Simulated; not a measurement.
A run of the program:

File input.yaml:

```yaml
crystal:
  lattice:
    - [2.7099397941, 0.0, 0.0]
    - [0.0, 2.7099397941, 0.0]
    - [0.0, 0.0, 3.57832]
  atoms:
    - { symbol: Pt, position: [0.0, 0.0, 0.0] }
    - { symbol: Ni, position: [0.5, 0.5, 0.5], spin: 0.2 }
hamiltonian:
  xc: pbe
  pseudopotentials: { kind: paw }
magnetization:
  spin_polarized: true
  initial_magnetization: 0.2
  spin_locking: { lock_magnetization: hard }
kpoints:
  mp_grid: { grid: [8, 8, 6] }
scf:
  occupations: { method: fermi_dirac, width: 0.05 }
  lower_state_search: "off"
output:
  forces: true
  stress: true
  eigenvalues: true
```

Potentials or basis: built-in PAW.

Command:

```sh
$ dft run input.yaml --threads 2 --pin off --max-ram 5632MiB --backend cpu --events-out ev --progress --plain --runs-dir out
```

Hardware: 2 threads of Intel(R) Xeon(R) Platinum 8259CL CPU @ 2.50GHz (Skylake/Cascade Lake) (shared host).

Task: Estimate the wall time of this run.

Result: It took 3.6 s on 2 threads of Intel(R) Xeon(R) Platinum 8259CL CPU @ 2.50GHz (Skylake/Cascade Lake), on a shared host, peak memory 0.4 GiB. Counts: scf iterations 13, plane waves 519, k points 60, bands 23.
